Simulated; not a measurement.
Crystal: TaF3.

```
CELL_PARAMETERS angstrom
3.90120 0.00000 0.00000
0.00000 3.90120 0.00000
0.00000 0.00000 3.90120
ATOMIC_POSITIONS crystal
Ta 0.00000 0.00000 0.00000
F 0.00000 0.00000 0.50000
F 0.00000 0.50000 0.00000
F 0.50000 0.00000 0.00000
```

```yaml
Program: an electronic-structure code
Task: relaxation of cell and atoms
Functional: RPBE
Potentials_or_basis: built-in PAW
Cutoff: "420 eV (not typed: the program's choice for these potentials)"
k_mesh: 5 × 5 × 5
Occupations: fermi-dirac, width 0.05 eV
Spin: no spin polarisation
```

At the start: volume 14.84 Å³/atom.

Q: Where does the relaxation end?

A: It ends after 10 steps and the volume is 18.01 Å³/atom (+21.3 %); space group Pm-3m (No. 221, to 0.05 Å).

The path:
| step | energy change (eV) | largest force (eV/Å) | volume (Å³) |
| --- | --- | --- | --- |
| 1 | 0.0000 | 0.0000 | 59.37 |
| 2 | -0.8346 | 0.0000 | 68.67 |
| 3 | -0.8466 | 0.0000 | 70.02 |
| 4 | -0.8464 | 0.0000 | 70.30 |
| 5 | -0.9484 | 0.0000 | 70.30 |
| 6 | -0.9567 | 0.0000 | 71.64 |
| 7 | -0.9560 | 0.0000 | 71.99 |
| 8 | -0.9615 | 0.0000 | 71.99 |
| 9 | -0.9614 | 0.0000 | 72.04 |
| 10 | -0.9614 | 0.0000 | 72.04 |

Final structure:
```xyz
4
Lattice="4.1608 0.0000 0.0000 0.0000 4.1608 0.0000 0.0000 0.0000 4.1608" Properties=species:S:1:pos:R:3 pbc="T T T"
Ta    0.0000    0.0000    0.0000
F     0.0000    0.0000    2.0804
F     0.0000    2.0804    0.0000
F     2.0804    0.0000    0.0000
```

Caveat: the volume moved by over 15 %; the plane-wave basis is chosen anew once the cell has moved, so the energies of steps on either side of that aren't comparable; the pressure holds a Pulay correction of +0.4 GPa for the finite cutoff; the PAW data sets come from PBE, with cores solved anew for the run's functional, which leaves a small shift of forces and pressure.

Time and hardware: the RPBE cell relaxation behind this (4 atoms in its input) took 7.4 s (wall time) on 2 threads of Arm Neoverse V1, with a peak memory of 0.32 GiB. Command: `dft run input.yaml --threads 2 --pin off --max-ram 5632MiB --backend cpu --events-out ev --progress --plain --runs-dir out`. The host was shared, so the time is rough. The program was a development build.
